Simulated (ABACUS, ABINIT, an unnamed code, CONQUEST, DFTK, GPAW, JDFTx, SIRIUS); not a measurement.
# RbAu: 8 runs at one level of theory

```
Au Rb
1.0
     4.09800    0.00000    0.00000
     0.00000    4.09800    0.00000
     0.00000    0.00000    4.09800
Au Rb
1 1
Direct
  0.00000 0.00000 0.00000
  0.50000 0.50000 0.50000
```

Alike in all runs: task single point; functional PBEsol; k mesh 7 × 7 × 7; occupations fermi-dirac, width 0.05 eV; no spin polarisation; no spin-orbit coupling. Pressure is positive in compression and, in plane waves, holds the error of the finite cutoff.

| program and potentials | plane-wave cutoff (eV) | notes | pressure (GPa) |
| --- | --- | --- | --- |
| JDFTx, PseudoDojo-SR-PBEsol-0.4.1-standard with smoothed tails | 1034 | 14 valence electrons an atom on average | -0.80 |
| ABACUS, PseudoDojo NC SR 0.4.1 PBEsol standard, plane waves | 1034 | 14 valence electrons an atom on average | -0.83 |
| GPAW, PAW data sets generated for this functional | 600 | 10 valence electrons an atom on average; this data set often lies off other programs | -0.73 |
| ABINIT, PseudoDojo NC SR PBEsol v0.4.1 standard | 1034 | 14 valence electrons an atom on average | -0.81 |
| DFTK, PseudoDojo SR PBEsol 0.4.1 standard (PBEsol) | 1034 | 14 valence electrons an atom on average | -0.81 |
| unnamed code, all-electron LAPW, scalar-relativistic | - | - | -0.79 |
| CONQUEST, PseudoDojo NC PBEsol, DZP, grid cutoff 120 Ha | - | atomic basis; 14 valence electrons an atom on average | -0.63 |
| SIRIUS, PseudoDojo 0.4.1 PBEsol standard (scalar relativistic) | 1054 | 14 valence electrons an atom on average | -0.80 |

The pressure spans -0.83 (ABACUS, PseudoDojo NC SR 0.4.1 PBEsol standard, plane waves) to -0.63 GPa (CONQUEST, PseudoDojo NC PBEsol, DZP, grid cutoff 120 Ha), with all-electron results at -0.79. Rows in atomic bases carry the error of their basis and grid, which can be large.

The functional is the same throughout but for its coding, so the spread measures potentials, basis and numerics; runs on potential files found faulty are left out.

Timing: PBEsol single point in the unnamed code, 6.2 s on one thread. The hosts were shared with other jobs. The unnamed code was a development build.
